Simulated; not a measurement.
ScF3:

```
CELL_PARAMETERS angstrom
4.01245 0.00000 0.00000
0.00000 4.01245 0.00000
0.00000 0.00000 4.01245
ATOMIC_POSITIONS crystal
Sc 0.00000 0.00000 0.00000
F 0.00000 0.00000 0.50000
F 0.00000 0.50000 0.00000
F 0.50000 0.00000 0.00000
```

Base run:

- Program: an electronic-structure code
- Functional: PBEsol
- Potentials or basis: all-electron LAPW, scalar-relativistic
- Cutoff: 355 eV
- Density cutoff: 1421 eV
- Basis error allowed: 0.002 eV/atom
- k mesh: 7 × 7 × 7
- Occupations: fermi-dirac, width 0.05 eV
- Spin: no spin polarisation

Its results: band gap on the k mesh 6.32 eV, indirect (least direct gap 6.82 eV); pressure 0.6 GPa.

**Question.** The run is repeated on the same cell with these changes: potentials or basis from all-electron LAPW, scalar-relativistic to all-electron LAPW, non-relativistic. What comes out?

**Answer.** Band gap on the k mesh 6.24 eV, indirect (least direct gap 6.74 eV); pressure 0.8 GPa.

A k mesh can miss the band edges.

Not every run made on this cell is shown here.

Timing: of two timed runs behind this (PBEsol band structure; inputs of 4 atoms), the shorter took 21 s of wall time and the longer 22 s, on 2 threads of Intel Xeon at 2.5 GHz (Skylake/Cascade Lake). The hosts were shared, so the times are rough. The program was a development build.
